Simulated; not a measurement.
The system is CrCuSe2.

```
CELL_PARAMETERS angstrom
1.83800 1.06117 6.45667
-1.83800 1.06117 6.45667
0.00000 -2.12234 6.45667
ATOMIC_POSITIONS crystal
Se 0.26100 0.26100 0.26100
Se 0.73900 0.73900 0.73900
Cu 0.85600 0.85600 0.85600
Cr 0.00000 0.00000 0.00000
```

| Property | Result |
| --- | --- |
| Program | unnamed code |
| Task | single point |
| Functional | PBE |
| Potentials or basis | all-electron LAPW, scalar-relativistic |
| Cutoff | 380 eV (chosen from the basis error) |
| Basis error allowed | 0.001 eV/atom |
| k mesh | 9 × 9 × 9 |
| Occupations | fermi-dirac, width 0.05 eV |
| Spin | collinear spin, ferromagnetic start |
| Starting moments | [0.0, 0.0, 0.6, 3.0] μB |

On this cell: pressure 1.8 GPa; largest force 0.796 eV/Å; net moment 3.00 μB per cell; site moments Se -0.03, -0.08; Cu +0.00; Cr +2.79 μB; band gap on the k mesh 0.17 eV, indirect (least direct gap 0.56 eV).

The same run follows on a disturbed copy (atoms moved at random, drawn with an rms of 0.05 Å):

```
CELL_PARAMETERS angstrom
1.83800 1.06117 6.45667
-1.83800 1.06117 6.45667
0.00000 -2.12234 6.45667
ATOMIC_POSITIONS crystal
Se 0.25667 0.27193 0.26001
Se 0.72559 0.73959 0.74417
Cu 0.84443 0.84988 0.86730
Cr 0.99871 0.00412 0.99205
```

What changes?

The energy moves by +14.1 meV/atom; pressure 2.5 GPa; largest force 1.060 eV/Å; net moment 3.00 μB per cell; site moments Se -0.02, -0.07; Cu +0.01; Cr +2.77 μB; band gap on the k mesh 0.24 eV, indirect (least direct gap 0.57 eV).

Forces on the atoms (eV/Å):
```
Se   0.105 -0.027 -1.054
Se   0.072  0.215 -0.457
Cu  -0.021  0.021  0.572
Cr  -0.156 -0.209  0.939
```

Stress tensor (GPa, compression positive):
```
 2.75 -0.03  0.01
-0.03  2.20  0.51
 0.01  0.51  2.47
```

Caveats: an odd mesh through Γ misses points on the zone boundary, where band edges often lie; only a ferromagnetic start was run, and an antiferromagnetic order may lie lower in energy.

Timing: of two timed runs behind this (PBE single point; inputs of 4 atoms), the shorter took 2.8 min of wall time and the longer 11 min, on 4 threads of Intel Xeon Platinum 8259CL (Skylake/Cascade Lake). Launch command: `dft run input.yaml --threads 4 --pin off --max-ram 12288MiB --backend cpu --events-out ev --progress --plain --runs-dir out`. The hosts were shared, and the program was a development build.
